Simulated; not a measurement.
Bi under changes of volume

One of the cells (33.614 Å³/atom); the others are scaled copies at fixed shape and fractional positions:

```
Bi
1.0
     3.23838    0.00000    0.00000
     0.00000    3.22164    0.00000
    -0.08045    0.00000    6.44389
Bi
2
Direct
  0.54425 0.00000 0.74958
  0.45575 0.00000 0.25042
```

This isn't the form of Bi at room conditions, which is rhombohedral.

```yaml
Program: an electronic-structure code
Functional: r2SCAN
Potentials_or_basis: all-electron LAPW, scalar-relativistic
Cutoff: 188 eV (chosen from the basis error)
Basis_error_allowed: 0.001 eV/atom
k_mesh: 8 × 8 × 4
Occupations: fermi-dirac, width 0.05 eV
Spin: no spin polarisation
```

| volume (Å³/atom) | energy over the lowest point (meV/atom) | pressure (GPa) | largest force (eV/Å) |
| --- | --- | --- | --- |
| 31.597 | ? | ? | ? |
| 32.270 | 22.18 | 3.7 | 0.020 |
| 32.942 | 9.64 | 2.3 | 0.022 |
| 33.614 | 2.44 | 1.1 | 0.026 |
| 34.286 | 0.00 | 0.1 | 0.030 |
| 34.959 | 1.79 | -0.9 | 0.034 |
| 35.631 | 7.41 | -1.7 | 0.038 |

Task: What does the run at 31.597 Å³/atom give?

Result: Energy over the lowest point 40.64 meV/atom; pressure 5.2 GPa; largest force 0.019 eV/Å.

Worked out: A Birch-Murnaghan fit of order 3 (a polynomial in V^(-2/3)) to the other rows has its minimum at 34.32 Å³/atom with B0 = V·E''(V) = 51 GPa and B' = 4.7 at fixed shape and positions, which overstates the stiffness. It gives 40.71 meV/atom at 31.597 Å³/atom, against the run's 40.64, and -dE/dV = 5.2 GPa, against 5.2.

Energies are extrapolated to zero smearing.

Time and hardware: 7 timed runs behind this (r2SCAN single point; inputs of 2 atoms) took 36 to 37 s of wall time each (median 37 s), on one thread of Arm Neoverse V2. Launch command: `dft run input.yaml --threads 1 --pin off --max-ram 3072MiB --backend cpu --events-out ev --progress --plain --runs-dir out`. The hosts were shared, so the times are rough. The program was a development build.
